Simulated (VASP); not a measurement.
The system is LiHF2.

```
Li H F
1.0
     1.46698    0.84696    4.36669
    -1.46698    0.84696    4.36669
     0.00000   -1.69393    4.36669
Li H F
1 1 2
Direct
  0.00000 0.00000 0.00000
  0.50000 0.50000 0.50000
  0.41330 0.41330 0.41330
  0.58670 0.58670 0.58670
```

The cell comes from a database or a generator and needn't be the stable form of this composition.

Base run:

| Property | Result |
| --- | --- |
| Program | VASP 6.6.1 |
| Functional | PBE |
| Potentials or basis | VASP PAW PBE potentials, release 64 (Li_sv, H, F) |
| Cutoff | 520 eV |
| k mesh | 6 × 6 × 6 |
| Occupations | gaussian, width 0.1 eV |
| Spin | no spin polarisation |

Its results: band gap on the k mesh 8.43 eV, indirect (least direct gap 8.64 eV); largest force 0.118 eV/Å.

Q: The run is repeated on the same cell with these changes: functional from PBE to revPBE; further incar settings from ALGO = Fast; EDIFF = 1e-06; NBANDS = 17 to ALGO = Normal; EDIFF = 1e-07; NBANDS = 17. What comes out?

A: Band gap on the k mesh 8.72 eV, indirect (least direct gap 8.92 eV); largest force 0.023 eV/Å.

Caveats: the PAW data sets were made with another functional, which shifts forces and pressure a little (some runs).

A k mesh can miss the band edges.

Wall times with 4 atoms in the input: revPBE single point, 27 s; PBE single point, 42 s. They ran on one MPI rank of Intel Xeon Platinum 8375C (Ice Lake). Launch command: `mpirun -np 1 vasp_std > vasp.out`. This isn't a like-for-like benchmark. The hosts were shared with other jobs.
